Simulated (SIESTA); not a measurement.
Input of a SIESTA 5.4.2 run:

File CuNi.fdf:

```
SystemName                      CuNi
SystemLabel                     CuNi
NumberOfSpecies                 2
NumberOfAtoms                   2
%block ChemicalSpeciesLabel
  1  29 Cu
  2  28 Ni
%endblock ChemicalSpeciesLabel

UseStructFile                   true

%block kgrid.MonkhorstPack
   12   0   0  0.0
    0  12   0  0.0
    0   0  12  0.0
%endblock kgrid.MonkhorstPack
XC.Functional                   GGA
XC.Authors                      PBE
PAO.BasisSize                   DZP
PAO.EnergyShift                 0.003 Ry
Mesh.Cutoff                     800 Ry
Spin                            polarized
%block DM.InitSpin
    1   0.600
    2   1.000
%endblock DM.InitSpin
Spin.Fix                        true
Spin.Total                      1.00
OccupationFunction              FD
ElectronicTemperature           0.05 eV
MaxSCFIterations                200
SCF.MustConverge                false
SCF.Mixer.Method                Pulay
SCF.Mixer.Weight                0.1
SCF.Mixer.History               10
SCF.DM.Tolerance                5.0e-05
SCF.H.Tolerance                 1.0e-03 eV
WriteForces                     true
Charge.Mulliken                 end
%block PAO.Basis
  Cu 5
  n=3 0 2
    2.369 0.000
  n=4 0 2
    7.268 0.000
  n=3 1 2
    2.657 0.000
  n=4 1 1
    7.268
  n=3 2 2
    4.927 0.000
  Ni 5
  n=3 0 2
    2.432 0.000
  n=4 0 2
    7.095 0.000
  n=3 1 2
    2.716 0.000
  n=4 1 1
    7.095
  n=3 2 2
    4.466 0.000
%endblock PAO.Basis
```

Contents of CuNi.STRUCT_IN:

```
   1.2389857026     0.7153287289     4.0715166638
  -1.2389857026     0.7153287289     4.0715166638
   0.0000000000    -1.4306574578     4.0715166638
2
1  29    0.0000000000     0.0000000000     0.0000000000
2  28    0.5000000000     0.5000000000     0.5000000000
```

Potentials or basis: PseudoDojo 0.4 standard (PBE files), DZP (energy shift 0.003 Ry; two zetas on semicore shells).

The run is started by

```bash
$ siesta CuNi.fdf > CuNi.out 2>&1
```

Task: Estimate the pressure.

Result: 10.9 GPa.

Stress tensor (GPa, compression positive):
```
10.79  0.00  0.00
 0.00 10.79  0.00
 0.00  0.00 10.97
```

Caveat: short orbitals over semicore shells can move pressures by several GPa; the basis of atomic orbitals isn't converged, which shifts pressures, moduli and gaps; the total moment is fixed, so each spin has its own Fermi level.

The PBE single point behind this (2 atoms in its input) needed 6.5 min of wall time on one thread of Intel Xeon Platinum 8488C (Sapphire Rapids). The host was shared with other jobs.
